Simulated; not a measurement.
**Settings and field gradients in MgB2H8**

Cell: a computed structure from the Materials Project (it need not be an observed phase), taken as it stands.

```cif
data_MgB2H8
_symmetry_space_group_name_H-M 'F222'
_symmetry_Int_Tables_number 22
_cell_length_a 10.1383
_cell_length_b 11.1584
_cell_length_c 11.7300
_cell_angle_alpha 90.000
_cell_angle_beta 90.000
_cell_angle_gamma 90.000
loop_
_atom_site_label
_atom_site_type_symbol
_atom_site_symmetry_multiplicity
_atom_site_Wyckoff_symbol
_atom_site_fract_x
_atom_site_fract_y
_atom_site_fract_z
Mg1 Mg 4 c 0.2500 0.2500 0.2500
Mg2 Mg 4 a 0.0000 0.0000 0.0000
B B 16 k 0.3517 0.1124 0.3812
H7 H 16 k 0.3848 0.1473 0.4753
H11 H 16 k 0.4136 0.1714 0.3118
H15 H 16 k 0.3756 0.5077 0.8616
H19 H 16 k 0.7325 0.6237 0.3764
```

One atom of each set is listed; the run and its k-mesh use a cell of 22 atoms with edges of 8.09, 7.75, 7.54 Å.

Reference run. Computed with an electronic-structure code: DFT, PBE, plane waves and PAW, scalar-relativistic, 420 eV cutoff, Γ-centred 5×5×5 k-points, Fermi–Dirac smearing 0.02 eV.

It gives V_zz (10²¹ V/m²) H19 1.78 (η 0.22), Mg2 -0.63 (η 0.12), B 0.28 (η 0.40), among others. Each of these runs changes the input as listed (caps on SCF iterations aside):

A. basis.ecutwfc: not typed → 250 eV; accuracy: not typed → low
B. kpoints.mp_grid.shift: not typed → [0.5, 0.5, 0.5]; hamiltonian.xc: pbe → lda; kpoints.mp_grid.grid: [5, 5, 5] → [2, 2, 2]

Task: Which of these changes matter for the gradients?

Result: 

```tsv
run	H19 V_zz (η)	Mg2 V_zz (η)	B V_zz (η)	largest change of a gradient tensor, all atoms	note
A	1.79 (0.23)	-0.61 (0.07)	0.26 (0.38)	0.04	converged; cutoff below the recommended one
B	1.78 (0.22)	-0.61 (0.15)	0.30 (0.39)	0.03	converged; another functional; mesh coarser than the reference's; the mesh lowers the symmetry
```

Run A moves them most, on Mg1 (V_zz from 0.53 to 0.48).

Run A changes basis.ecutwfc, accuracy together, so the table can't tell their shares apart.

Run B changes kpoints.mp_grid.shift, hamiltonian.xc, kpoints.mp_grid.grid together, so the table can't tell their shares apart.

On the reference run: The lattice is static: at room temperature BH₄ may turn and average the couplings of its hydrogen.

Cost: 3 timed runs behind this (inputs of 22 atoms) took 9.3 to 44 s of wall time each, on one thread of Arm Neoverse V2. Launch command: `dft run input.yaml --threads 1 --pin off --max-ram 2560MiB --backend cpu --events-out ev --progress --plain --runs-dir out`. The hosts were shared, and the program was a development build.
